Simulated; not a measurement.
Structure: a 4-atom cell of SrAlGeH (P3m1) from a materials database, at its r2SCAN minimum. Space group P3m1 (No. 156), trigonal; conventional cell a = 4.241 Å, c = 4.983 Å, 19.41 Å³ an atom. Around Sr lie 3 H at 2.51 Å and 6 Ge at 3.29–3.71 Å; around Al lie 1 H at 1.73 Å and 3 Ge at 2.50 Å; around Ge lie 3 Al at 2.50 Å and 6 Sr at 3.29–3.71 Å; around H lie 1 Al at 1.73 Å and 3 Sr at 2.51 Å.

The questions ask for values computed with a PAW code on this geometry. (Simulation; no magnetic order is allowed.)

Given (12×12×6 mesh): r2SCAN gives an indirect gap of 1.01 eV, from k = (-0.026, 0.005, 0.497) to k = (0, 0.453, 0.161); the least direct gap is 1.57 eV at M.

Q: Estimate the gap with LDA on 12×12×6.

A: LDA gives an indirect gap of 0.59 eV, from k = (-0.026, 0.005, 0.497) to k = (0, 0.453, 0.161); the least direct gap is 1.30 eV at M. The gap differs by -0.42 eV from r2SCAN's.

Q: Estimate the gap with PBE+SOC on 12×12×6.

A: With PBE+SOC the valence top lies at k = (-0.026, 0.005, 0.497) and the conduction bottom at k = (0, 0.453, 0.161), 0.65 eV higher; the smallest vertical gap, at M, is 1.32 eV. The gap differs by -0.36 eV from r2SCAN's.

Q: How does the gap change from r2SCAN to PBE0 (6×6×4)?

A: PBE0 gives an indirect gap of 1.81 eV, from k = (-0.026, 0.005, 0.497) to k = (0, 0.453, 0.161); the least direct gap is 2.39 eV at M. The gap differs by +0.80 eV from r2SCAN's.

Q: Roughly how does the cost of the PBE0 run (6×6×4) compare with r2SCAN's (12×12×6)?

A: About 5 times as much (2.8 core-minutes against 40 core-seconds, on 2 threads of Arm Neoverse V2 (shared host)).

Q: How strongly does the crystal screen a field with clamped ions (r2SCAN)?

A: ε∞: 12.27 along x and y, 9.57 along z. Born charges, averaged over directions: Sr +2.25, Al +1.82, Ge -2.59, H -1.48 e.

Q: What do these levels agree on?

A: All these functionals give a gap of the same kind, indirect.

Only the levels marked +SOC include spin-orbit coupling.

Where an edge lies off the special points, it is a point of the mesh or the k point where a search put PBE's edge or least direct gap, reused for the other functionals, whose own edges may lie a little apart.

Coordinates of k points refer to the reciprocal vectors of the primitive cell of the runs.

The meshes of the hybrids are coarse, so their gaps aren't converged to the digits shown.

PBE's own run along the path (0.74 eV) came before the search for the edges and missed one, so it isn't listed.
